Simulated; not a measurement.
All cells below were computed with PBE (plane-wave PAW, no spin polarisation, atoms fixed as given).

Question: Which of them gave these results: gap on the mesh 1.27 eV, pressure 0.3 GPa, largest force 0.39 eV/Å, largest positive Bader charge +0.96 e?
A.
PbS (420 eV, 6×6×3 mesh on the cell that ran, as a rule the primitive one, fermi-dirac 0.1 eV)
```
Pb S
1.0
     2.93849    2.89802    0.00000
     2.93849   -2.89802    0.00000
     1.07931    0.00000  -11.70130
Pb S
2 2
Direct
  0.77560 0.77560 0.36362
  0.22440 0.22440 0.63638
  0.26840 0.26840 0.40140
  0.73160 0.73160 0.59860
```
B.
BaHI (420 eV, 5×5×4 mesh on the cell that ran, as a rule the primitive one, fermi-dirac 0.1 eV)
Space group P4/nmm:1 (No. 129). a = 4.861 Å, b = 4.861 Å, c = 7.920 Å, α = 90.00°, β = 90.00°, γ = 90.00°
```
atom  site  symmetry       x       y       z
  Ba    2c       4mm  0.0000  0.5000  0.1900
   H    2a      -4m2  0.0000  0.0000  0.0000
   I    2c       4mm  0.0000  0.5000  0.6800
```
C.
NbSi2 (420 eV, 8×8×5 mesh on the cell that ran, as a rule the primitive one, fermi-dirac 0.1291 eV)
```cif
data_structure
_symmetry_space_group_name_H-M 'P6_422'
_symmetry_Int_Tables_number 181
_cell_length_a 4.7787
_cell_length_b 4.7787
_cell_length_c 6.5679
_cell_angle_alpha 90.000
_cell_angle_beta 90.000
_cell_angle_gamma 120.000
_cell_volume 129.89
loop_
_atom_site_label
_atom_site_type_symbol
_atom_site_symmetry_multiplicity
_atom_site_Wyckoff_symbol
_atom_site_fract_x
_atom_site_fract_y
_atom_site_fract_z
_atom_site_occupancy
Si1 Si 6 i 0.16700 0.33400 0.00000 1
Nb1 Nb 3 c 0.50000 0.00000 0.00000 1
```

Answer: A. The others gave BaHI: gap 2.43 eV, -1.2 GPa; NbSi2: no gap, 4.3 GPa.

Origins: PbS, a database entry at a rescaled volume; BaHI, a database entry at a rescaled volume; NbSi2, a database entry at a rescaled volume. Caveats for one or more cells: the exchange-correlation potential is rough where the density is thin; no spin-orbit coupling, which can shift this gap by tenths of an eV.

Timing: 3 timed runs behind this (inputs of 4 to 9 atoms) needed 42 s to 2.5 min of wall time each, on one thread (processor not recorded). The program was a development build.
